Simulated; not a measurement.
# CuO (P1): equation of state

Aim: energy against volume of CuO in PBE, for its equilibrium volume and stiffness.

Program: an electronic-structure code. These are calculated values, not measurements. Logs are shortened: lines on timing, memory, paths and dates and some standing lists are left out, and cuts for length are marked.

**1. The structure**

The typed cell holds 4 atoms: a = 2.993 Å, b = 2.993 Å, c = 5.184 Å, α = 73.22°, β = 73.22°, γ = 60.00°.

The cell comes from a database or a generator and needn't be the stable form of this composition.

**2. Equation of state, PBE**

Potentials or basis: all-electron LAPW, scalar-relativistic.

No new run: the results of the series are fitted here.

Results:

```
Equilibrium volume                        : 9.78 Å³/atom
Bulk modulus at fixed shape and positions : 170 GPa
Pressure derivative of the bulk modulus   : 4.7
```

Energy against volume, from the lowest point:
| volume (Å³/atom) | energy (meV/atom) |
| --- | --- |
| 8.913 | 47.94 |
| 9.103 | 27.91 |
| 9.292 | 13.68 |
| 9.482 | 4.64 |
| 9.671 | 0.24 |
| 9.861 | 0.00 |
| 10.051 | 3.48 |

Caveat: the cell was scaled at fixed shape and fractional positions, which overstates the stiffness of a crystal with free parameters, most of all of layers and chains; the run has no spin polarisation.

Cost: a run of the PBE equation of state behind this (4 atoms in its input) needed 21 min of wall time on 2 threads of Arm Neoverse V1. The host was shared, so the time is rough. The program was a development build.
